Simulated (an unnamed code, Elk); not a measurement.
Code against code: Cu (Fm-3m)

```yaml
crystal:
  lattice:
    - [0.00000, 1.80750, 1.80750]
    - [1.80750, 0.00000, 1.80750]
    - [1.80750, 1.80750, 0.00000]
  atoms:
    - { symbol: Cu, position: [0.00000, 0.00000, 0.00000] }
```

Cell and positions are as listed in the database, not relaxed. Both programs use PBEsol, scalar-relativistic bands, a 14×14×14 mesh for the density and a 24×24×24 mesh for the levels. Elk 11.2.3 with local patches: APW+lo, RKmax 7.5, extra and conduction local orbitals on the fine mesh. The unnamed code: LAPW with a basis error target of 1 meV/atom.

Question: How do the interband spectra along x compare, as means of ε₂ over windows of 3 eV (independent particles; Gaussian lines of σ = 0.15 eV in the unnamed code, Lorentzian lines of half width 0.19 eV in Elk)?

Answer: 

```
window (eV)   Elk  unnamed  unnamed/Elk
     3 to 6  5.57    5.84        1.05
     6 to 9  3.00    2.99        1.00
    9 to 12  1.88    1.85        0.99
   12 to 15  1.76    1.78        1.01
   15 to 18  1.31    1.32        1.00
   18 to 21  0.83    0.81        0.98
   21 to 24  0.83    0.83        1.00
```

Lorentzian tails move some weight between windows, most of all next to a gap or a strong peak.

Question: And the Drude plasma energy along x?

Answer: Elk's sum at the mesh points (smearing 0.19 eV) gives 8.78 eV, the unnamed code's at the mesh points (smearing 0.027 eV) 7.83 eV, and a sum over the unnamed code's slopes with each state quadratic over its cell 8.97 eV. Sums at mesh points hang on mesh and smearing, so their spread is mostly sampling and not basis.

Limits of these numbers: filled d bands lie too high at this level, so their transitions start too early; these sums move with the mesh, by several per cent and more for small sheets.

Wall time: PBEsol band structure in the unnamed code, 42 s, on one thread of Intel Xeon Platinum 8488C (Sapphire Rapids). Time covers all that its run computed. The hosts were shared, so the times are rough. The unnamed code was a development build.
